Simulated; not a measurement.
# TiNi: the cost of one run

Method: DFT PBE, PAW, plane waves, scalar-relativistic.

## (1) The system as given

It takes space group P2_1/m (No. 11, monoclinic). The conventional cell has a = 2.884 Å, b = 4.110 Å, c = 4.665 Å, α = 90.00°, β = 98.10°, γ = 90.00°. Ti (site symmetry m) is surrounded by 7 Ni at 2.47 to 2.72 Å. Ni (site symmetry m) has 7 Ti at 2.47 to 2.72 Å and 2 Ni at 2.59 Å as nearest neighbours.

Structure file:

```cif
data_structure
_symmetry_space_group_name_H-M 'P 1'
_symmetry_Int_Tables_number 1
_cell_length_a 2.8840
_cell_length_b 4.1100
_cell_length_c 4.6650
_cell_angle_alpha 90.000
_cell_angle_beta 98.100
_cell_angle_gamma 90.000
_cell_volume 54.74
loop_
_atom_site_label
_atom_site_type_symbol
_atom_site_fract_x
_atom_site_fract_y
_atom_site_fract_z
_atom_site_occupancy
Ti1 Ti 0.43900 0.75000 0.73300 1
Ti2 Ti 0.56100 0.25000 0.26700 1
Ni1 Ni 0.03400 0.75000 0.17000 1
Ni2 Ni 0.96600 0.25000 0.83000 1
```

Labels such as Ni4 number the atoms in the order of the input file.

First come: parallel moments, plain SCF; opposed moments ++--, plain SCF; no spin polarisation; spin on, no moments given (the program may seed its own), plain SCF; opposed moments +--+, plain SCF. Further starts follow from what these give.

“Plain SCF” means no search for lower states. Ends within 0.2 meV/atom and 0.1 μB count as one state.

Moments by site are taken inside atomic spheres; the rest lies between them.

## (2) Parallel moments, plain SCF

input.yaml

```yaml
crystal:
  lattice:
    - [2.88400187, 0.0, 0.0]
    - [0.0, 4.11, 0.0]
    - [-0.65730519, 0.0, 4.61846023]
  atoms:
    - { symbol: Ti, position: [0.439, 0.75, 0.733], spin: 1.0 }
    - { symbol: Ti, position: [0.561, 0.25, 0.267], spin: 1.0 }
    - { symbol: Ni, position: [0.034, 0.75, 0.17], spin: 2.0 }
    - { symbol: Ni, position: [0.966, 0.25, 0.83], spin: 2.0 }
magnetization:
  spin_polarized: true
hamiltonian:
  xc: pbe
  pseudopotentials: { kind: paw }
basis:
  ecutwfc: 420
kpoints:
  mp_grid: { grid: [9, 7, 6] }
scf:
  occupations: { method: fermi_dirac, width: 0.1 }
  lower_state_search: "off"
output:
  forces: true
  stress: true
```

Q: Estimate wall time and peak memory on 2 threads of an Arm CPU, shared host.

About 25 s, with a peak of 0.58 GiB.
